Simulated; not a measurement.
## NbRu: how the axes shrink under pressure

NbRu, P4/mmm, a = 3.059 Å, c = 3.417 Å. The structure is a COD entry; whether it is the stable form wasn't checked. The program: PBE, PAW, 420 eV, Γ-centred 14×14×12 mesh on 2 atoms, Gaussian smearing 0.10 eV; no spin polarisation. Cell and atoms are relaxed at each pressure, and no other structure is tried, so the rows at high pressure may lie past a change of phase. y = 100 ln(c/c0) with c0 = 3.4167 Å, so nearly a change in per cent. The pressures are the targets, met within 0.04 GPa.

| P (GPa) | y | 100 ln(a/a0) |
| --- | --- | --- |
| -3.0 | 0.48 | 0.41 |
| 0.0 | 0.00 | 0.00 |
| 3.0 | -0.41 | -0.42 |
| 8.0 | -1.03 | -1.08 |
| 15.0 | -1.84 | -1.91 |
| 30.0 | ? | ? |
| 60.0 | -5.29 | -6.20 |

Q: Fit y = c1 P + c2 P² to the other rows, give the linear compressibility along c, and predict the missing y.

A: Least squares on the rows shown. y = −0.1357 P + 0.0007934 P². The linear compressibility along c is −c1/100 = 1.36 per TPa, against 1.37 along a from the same fit to the last column (its missing entry is -3.56): the crystal is about as stiff along both at low pressure. The runs next to zero pressure give 1.49 and 1.39, so a parabola over the whole range misstates the start. With a term in P³ added, the coefficient of P becomes -0.1451, 7 % more, which shows how far this figure hangs on the form. At P = 30.0 the fit asked for gives -3.36. The run gave -3.17, so the fit is 0.19 too low, 3.3 % of the span of the series, against an rms of 0.03 on the fitted rows. With a term in P³ added, a fit to the same known rows predicts -3.14, so most of the miss is curvature that the known rows already hold.

The mesh isn't the same in all rows (14×14×12, 14×14×14).

Run times: 7 of the runs behind this (inputs of 2 atoms) needed 5.2 to 38 s of wall time each (median 32 s), on one thread of AMD EPYC 9R45 (Zen 5), where recorded. Among them: PBE cell relaxation, 5.2 s. Some hosts were shared, and the program was a development build.
